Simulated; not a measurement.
# GeAs: a single-point run

The task is a single-point run on GeAs. The structure is shown as the input types it.

Computed with an electronic-structure code (DFT, PBE, PAW with the program's default frozen-core files, scalar-relativistic, unless a step's input says otherwise).

2 further runs of the same task are left out: 2 that didn't finish.

## 1. Starting point

Symmetry: I4mm, No. 107, tetragonal system. The conventional cell has a = 3.715 Å, b = 3.715 Å, c = 5.832 Å, α = 90.00°, β = 90.00°, γ = 90.00°. Ge (site symmetry 4mm) has 5 As at 2.12 to 2.74 Å as nearest neighbours. As (site symmetry 4mm) is surrounded by 5 Ge at 2.12 to 2.74 Å.

Structure file:

```
Ge As
1.0
    -1.85750    1.85750    2.91600
     1.85750   -1.85750    2.91600
     1.85750    1.85750   -2.91600
Ge As
1 1
Cartesian
  0.0000 0.0000 0.1449
  0.0000 0.0000 2.2696
```

## 2. Running it

Contents of input.yaml:

```yaml
crystal:
  lattice:
    - [-1.8575, 1.8575, 2.916]
    - [1.8575, -1.8575, 2.916]
    - [1.8575, 1.8575, -2.916]
  atoms:
    - { symbol: Ge, position: [0.02484, 0.02484, 0.0] }
    - { symbol: As, position: [0.38916, 0.38916, 0.0] }
kpoints:
  mp_grid: { grid: [11, 11, 11] }
scf:
  occupations: { method: fermi_dirac, width: 1.0 }
  max_iter: 50
hamiltonian:
  xc: pbe
  pseudopotentials: { kind: paw }
output:
  forces: true
  stress: true
  eigenvalues: true
  efg: { contact_densities: true }
  populations: true
```

Launch:

```
$ dft run input.yaml --threads 1 --pin off --max-ram 2048MiB --backend cpu --events-out ev --progress --plain --runs-dir out
```

What happens when this is run?

This run ends as converged. It gives a pressure of 19 GPa and a largest force of 4.9 eV/Å, which is large; a structure far from rest gives such values too, whatever the setting.

In the input, scf.occupations.width is 1.0. A smearing this wide moves electrons out of filled levels into empty ones. A Fermi-Dirac width of 1 eV is an electron temperature of 11600 K.

Run again and compare: set scf.occupations.width to 0.05.

Of two timed runs behind this (inputs of 2 atoms), the shorter needed 14 s of wall time and the longer 18 s, on one thread of Arm Neoverse V1. The hosts were shared, so the times are rough. The program was a development build.
